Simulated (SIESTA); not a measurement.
**ZnPt under changes of volume**

One of the cells (14.683 Å³/atom); the others are scaled copies at fixed shape and fractional positions:

```xyz
2
Lattice="2.8830 0.0000 0.0000 0.0000 2.8830 0.0000 0.0000 0.0000 3.5332" Properties=species:S:1:pos:R:3 pbc="T T T"
Pt    0.0000    0.0000    0.0000
Zn    1.4415    1.4415    1.7666
```

```yaml
Program: SIESTA 5.4.2
Functional: PBE
Potentials_or_basis: PseudoDojo 0.4 standard (PBE files)
Basis: DZP (energy shift 0.002 Ry)
Grid_cutoff: 800 Ry
Energy_shift: 0.002 Ry
k_mesh: 9 × 9 × 8
Occupations: fermi-dirac, width 0.05 eV
Spin: no spin polarisation
```

| volume (Å³/atom) | energy over the lowest point (meV/atom) | pressure (GPa) |
| --- | --- | --- |
| 13.532 | 58.12 | 18.1 |
| 13.820 | 30.67 | 12.6 |
| 14.107 | 12.73 | 7.5 |
| 14.683 | 0.00 | -0.1 |
| 14.971 | ? | ? |
| 15.259 | 12.62 | -6.6 |

Task: What does the run at 14.971 Å³/atom give?

Result: Energy over the lowest point 3.32 meV/atom; pressure -3.6 GPa.

Worked out: A Birch-Murnaghan fit of order 3 (a polynomial in V^(-2/3)) to the other rows has its minimum at 14.66 Å³/atom with B0 = V·E''(V) = 180 GPa and B' = 5.7 at fixed shape and positions, which overstates the stiffness. It gives 3.56 meV/atom at 14.971 Å³/atom, against the run's 3.32, and -dE/dV = -3.6 GPa, against -3.6.

Energies are extrapolated to zero smearing.

Caveats: semicore shells carry a single zeta, which can move pressures by several GPa and volumes by a few percent; the basis of atomic orbitals isn't converged, which shifts pressures, moduli and gaps.

Time and hardware: 6 timed runs behind this (PBE single point; inputs of 2 atoms) took 41 to 45 s of wall time each (median 43 s), on one thread of Arm Neoverse V1. Launch command of the longest: `siesta ZnPt.fdf > ZnPt.out 2>&1`. The hosts were shared, so the times are rough.
